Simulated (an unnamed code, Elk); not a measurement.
Band gaps in eV at fixed geometries, by all-electron LAPW in the unnamed code (scalar-relativistic unless marked SOC) and, for TB-mBJ, by APW+lo in Elk 11.2.3 with local patches. Gaps are the smallest found on the k mesh and a high-symmetry path, without spin polarisation; semilocal functionals give too small gaps, and those under 0.4 eV may close off the mesh.

Columns without SOC leave out spin–orbit coupling, which matters for heavy atoms.

Geometries are held fixed; prototypes and MP cells needn't be known phases:

MgSe: P6_3mc, a = 4.22 Å, b = 4.22 Å, c = 6.82 Å, α = 90.00°, β = 90.00°, γ = 120.00°; Mg 2b (0.667 0.333 0.498), Se 2b (0.667 0.333 0.877); MP-relaxed cell mp-1018040; 7×7×4 mesh, smearing 0.01 eV
ZnO: P6_3mc, a = 3.25 Å, b = 3.25 Å, c = 5.20 Å, α = 90.00°, β = 90.00°, γ = 120.00°; Zn 2b (0.333 0.667 0.000), O 2b (0.333 0.667 0.382); COD 9004178, measured; 11×11×6 mesh, smearing 0.02 eV
MgTe: P6_3mc, a = 4.54 Å, b = 4.54 Å, c = 7.39 Å, α = 90.00°, β = 90.00°, γ = 120.00°; Mg 2b (0.333 0.667 0.000), Te 2b (0.333 0.667 0.370); COD 1538744, reported; 10×10×6 mesh, smearing 0.05 eV

```json
{"compound": "MgSe (P6_3mc)", "PBE": "2.66", "TB-mBJ (Elk)": "?"}
{"compound": "ZnO (P6_3mc)", "PBE": "0.82", "TB-mBJ (Elk)": "?"}
{"compound": "MgTe (P6_3mc)", "PBE": "?", "TB-mBJ (Elk)": "?"}
```

(1) Give the missing entry: row "MgTe (P6_3mc)", column "PBE".

(2) What belongs in the row "MgSe (P6_3mc)", column "TB-mBJ (Elk)"?

(3) Give the missing entry: row "MgTe (P6_3mc)", column "TB-mBJ (Elk)".

(4) What belongs in the row "ZnO (P6_3mc)", column "TB-mBJ (Elk)"?

Results:

(1) 2.54.

(2) 4.12.

(3) 3.65.

(4) 2.61.

Wall time of the runs with 4 atoms in the input: unnamed code (3 runs), 73 s to 1.7 min each. They ran on one thread of various Arm Neoverse and Intel Xeon processors (where recorded). The times give a sense of scale. Some hosts were shared, and the unnamed code was a development build.
